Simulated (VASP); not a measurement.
A run of VASP 6.6.1 is set up as follows.

File INCAR:

```
PREC = Accurate
ENCUT = 600
EDIFF = 1E-7
ISMEAR = 1
SIGMA = 0.1
LREAL = F
LASPH = T
NELM = 80
ALGO = Normal
ISIF = 3
LWAVE = F
LCHARG = F
GGA = CA
IBRION = 2
NSW = 90
EDIFFG = -0.005
KPAR = 2
```

The input KPOINTS:

```
Automatic mesh
0
Gamma
  6 6 7
```

Contents of POSCAR:

```
BaSn3                                   
1.0
    7.1704744025      0.0000000000      0.0000000000
   -3.5852372013      6.2098129898     -0.0000000000
   -0.0000000000     -0.0000000000      5.3404134136
  Ba              Sn            
     2     6
Direct
     0.3333333332999970    0.6666666667000030    0.2500000000000000
     0.6666666667000030    0.3333333332999970    0.7500000000000000
     0.7153046686784658    0.8576523343392329    0.7500000000000000
     0.8576523343392329    0.7153046686784658    0.2500000000000000
     0.1423476656607672    0.8576523343392329    0.7500000000000000
     0.2846953313215345    0.1423476656607672    0.2500000000000000
     0.1423476656607672    0.2846953313215345    0.7500000000000000
     0.8576523343392329    0.1423476656607672    0.2500000000000000
```

Potentials or basis: VASP PAW LDA potentials, release 64 (Ba_sv, Sn_d).

Run with:

```console
$ cat potpaw_LDA.64/Ba_sv/POTCAR potpaw_LDA.64/Sn_d/POTCAR > POTCAR
$ mpirun -np 2 vasp_std > vasp.out
```

Task: What does it give for the relaxed volume?

Result: 29.74 Å³/atom.

Task: What does it give for the band gap on the k mesh?

Result: None (metal or under the smearing width).

Final structure:
```
Ba Sn
1.0
     7.17223    0.00000    0.00000
    -3.58612    6.21133    0.00000
     0.00000    0.00000    5.34107
Ba Sn
2 6
Direct
  0.33333 0.66667 0.25000
  0.66667 0.33333 0.75000
  0.71528 0.85764 0.75000
  0.85764 0.71528 0.25000
  0.14236 0.85764 0.75000
  0.28472 0.14236 0.25000
  0.14236 0.28472 0.75000
  0.85764 0.14236 0.25000
```

The run has no spin-orbit coupling, so splittings on Ba are missing.

Cost: the LDA cell relaxation behind this (8 atoms in its input) needed 5.4 min of wall time on 2 MPI ranks of Intel Xeon Platinum 8559C (Emerald Rapids). The host was shared with other jobs, which can slow a run.
